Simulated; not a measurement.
The elements of this relaxed crystal are hidden behind letters.

```
lattice vectors (Å)
   0.0000    2.9275    2.9275
   2.9275    0.0000    2.9275
   2.9275    2.9275    0.0000
fractional positions
X 0.0000 0.0000 0.0000
Z 0.5000 0.5000 0.5000
Z 0.2500 0.2500 0.2500
Z 0.7500 0.7500 0.7500
```

Method: DFT PBE, scalar-relativistic, plane waves, PAW. Plane waves to 420 eV, a 14×14×14 mesh through Γ for the 4-atom cell and 0.10 eV Gaussian smearing; no spin polarisation.

| Quantity | Value |
| --- | --- |
| Space group | Fm-3m (No. 225) |
| Conventional cell | a = 5.855 Å |
| Volume per atom | 12.55 Å³ |
| Density | 7.20 g/cm³ |
| Energy over the elements | −0.17 eV/atom |
| Gap on the 14×14×14 mesh of the 4-atom cell | 0 eV (a metal) |

Energies are uncorrected and count from the elements' standard states at the same level.

Question: X is a p-block element of period 3 and Z is a d-block element of period 4. Which elements are they?

Answer: X = Al, Z = Cu, so the formula is AlCu3, here in the BiF3 (D0_3) type. Density times volume gives a mean mass of 7.20 × 12.55/1.6605 = 54.4 u per atom, and this set has 54.4 u. Among the elements that the hints allow, noble gases aside, only these give it. Al is surrounded by 8 Cu at 2.54 Å and 6 Cu at 2.93 Å; Cu on a site of symmetry m-3m has 8 Cu at 2.54 Å and 6 Al at 2.93 Å; around Cu on a site of symmetry -43m lie 4 Al at 2.54 Å, 4 Cu at 2.54 Å and 6 Cu at 2.93 Å.

A structure relaxed within its symmetry needn't be a true minimum. Another cell of AlCu3 relaxed alike, in Pmmn (a Materials Project cell), lies 24 meV/atom lower, so this cell isn't the stable form at this level.

Wall time of the runs, where recorded: PBE single point (4 atoms), 1.6 s; PBE cell relaxation (3 runs, 4 to 8 atoms), 7.2 s to 8.5 min each. They ran on one thread of Intel Xeon Platinum 8259CL (Skylake/Cascade Lake). Launch command: `dft run input.yaml --threads 1 --pin off --max-ram 2560MiB --backend cpu --events-out ev --progress --plain --runs-dir out`. The times give a sense of scale, and aren't a controlled comparison. The hosts were shared, and the program was a development build.
